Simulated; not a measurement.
How much do the gradients of ZnCr2Se4 depend on the method?

Cell: a structure deposited in the COD, whose atoms a relaxation with PBE at fixed cell left in place.

Space group Fd-3m:1 (No. 227); a = 10.4400 Å.

```csv
site,Wyckoff,site symmetry,x,y,z
Zn,8a,-43m,0.5000,0.5000,0.0000
Cr,16d,.-3m,0.1250,0.1250,0.6250
Se,32e,.3m,0.8849,0.8849,0.3849
```

One atom of each set is listed; the run and its k-mesh use a cell of 14 atoms with edges of 7.38, 7.38, 7.38 Å.

First run. The numbers come from a DFT calculation (PBE, plane waves and PAW, scalar-relativistic, collinear spin, 420 eV cutoff, Γ-centred 8×8×8 k-points, Fermi–Dirac smearing 0.05 eV). Start moments as typed (μB): 3 on each Cr, none on the rest.

```tsv
site	V_zz (10²¹ V/m²)	η	m (μB)
Cr	-1.08	0.00	2.77
Se	7.53	0.00	-0.06
```

Second run. The same atoms and settings, except that the functional is LDA.

Q: What does the second run give?

A: 

| site | V_zz | η | change of V_zz | m (μB) |
| --- | --- | --- | --- | --- |
| Cr | -1.08 | 0.00 | 0.00 | 2.74 |
| Se | 7.56 | 0.00 | +0.03 | -0.05 |

No V_zz moves by more than 0.03. Sites without a gradient aren't listed. The absolute magnetisation of the cell goes from 13.4 to 13.2 μB.

With no gap above 0.1 eV, as in a metal, the gradients converge slowly in k; expect changes of a tenth or more on a denser mesh. Semilocal functionals can leave a metal where correlation in the d or f shell opens a gap in the real compound, and that would change the values at and beside Cr. All moments are parallel here, as the start or the cell imposes; many such compounds order antiparallel, where fields and spin densities carried over to other atoms largely cancel. The magnetic order is the one that the run reached from its start moments, not necessarily the measured one.

Timing: of two timed runs behind this (inputs of 14 atoms), the shorter took 66 s of wall time and the longer 70 s, on 4 threads of Intel Xeon Platinum 8488C (Sapphire Rapids). Launch command: `dft run input.yaml --threads 4 --pin off --max-ram 8192MiB --backend cpu --events-out ev --progress --plain --runs-dir out`. The hosts were shared with other jobs. The program was a development build.
